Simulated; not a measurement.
Layered crystal of Bi₂Pd, relaxed:

```
CELL_PARAMETERS angstrom
-1.68333 1.68333 6.35669
1.68333 -1.68333 6.35669
1.68333 1.68333 -6.35669
ATOMIC_POSITIONS crystal
Bi 0.36055 0.36055 0.00000
Bi 0.63945 0.63945 0.00000
Pd 0.00000 0.00000 0.00000
```

Theory: DFT PBE+D3(BJ), scalar-relativistic, plane waves, PAW. Settings: cutoff 420 eV, Γ-centred mesh 18×18×18 on the computed 3-atom cell, Gaussian smearing of 0.10 eV; no spin polarisation.

Task: What does it cost to take out one layer and relax it free-standing?

Result: 63.5 meV/Å² (240 meV/atom). The layer's area changes by -6.6 %. The layer, isolated along c and on a 12×12×1 mesh:

```
CELL_PARAMETERS angstrom
3.25408 0.00000 0.00000
0.00000 3.25408 0.00000
0.00000 0.00000 33.09160
ATOMIC_POSITIONS crystal
Bi 0.00000 0.00000 0.44332
Pd 0.50000 0.50000 0.50000
Bi 0.00000 0.00000 0.55668
```

Spin-orbit coupling is left out, which matters for the bands of heavy elements.

Of the 63.5 meV/Å², the D3 dispersion term gives 45.3. A cost this high means that the layers are bonded chemically too, and that taking one out breaks bonds. The layer changes its area by over 3 % when freed, so part of the cost is won back by that relaxation.

Time and hardware: of two of the runs behind this (PBE+D3(BJ) cell relaxation; inputs of 3 atoms), the shorter took 51 s of wall time and the longer 90 s, on 4 threads of Arm Neoverse V1. The hosts were shared with other jobs. The program was a development build.
